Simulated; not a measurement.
InTe, 2 atoms in the cell. It takes space group Fm-3m (No. 225, cubic). The conventional cell has a = 6.160 Å, b = 6.160 Å, c = 6.160 Å, α = 90.00°, β = 90.00°, γ = 90.00°. Te (site symmetry m-3m) is surrounded by 6 In at 3.08 Å. In (site symmetry m-3m) is surrounded by 6 Te at 3.08 Å. 

| Item | Value |
| --- | --- |
| Program | unnamed code |
| Task | single point |
| Functional | HSE(alpha, omega) |
| Potentials or basis | all-electron PAW datasets made for the crystal |
| Cutoff | 270 eV (chosen from the basis error) |
| k mesh | 4 × 4 × 4 |
| Occupations | fermi-dirac, width 0.05 eV |
| Spin | no spin polarisation |
| Share of exact exchange | 0.2 |
| Screening of exact exchange | 0.2 1/A |

Potentials or basis: all-electron PAW datasets made for the crystal.

Launch:

```bash
$ dft run input.yaml --threads 1 --pin off --max-ram 3072MiB --backend cpu --events-out ev --progress --plain --runs-dir out
```

Hardware: 1 thread of Arm Neoverse V2 (shared host).

**Question.** How long does it take, and how much memory?

**Answer.** It took 41 s on 1 thread of Arm Neoverse V2, with other jobs on the host, peak memory 0.64 GiB. Counts: scf iterations 10, plane waves 609, k points 8, bands 19.
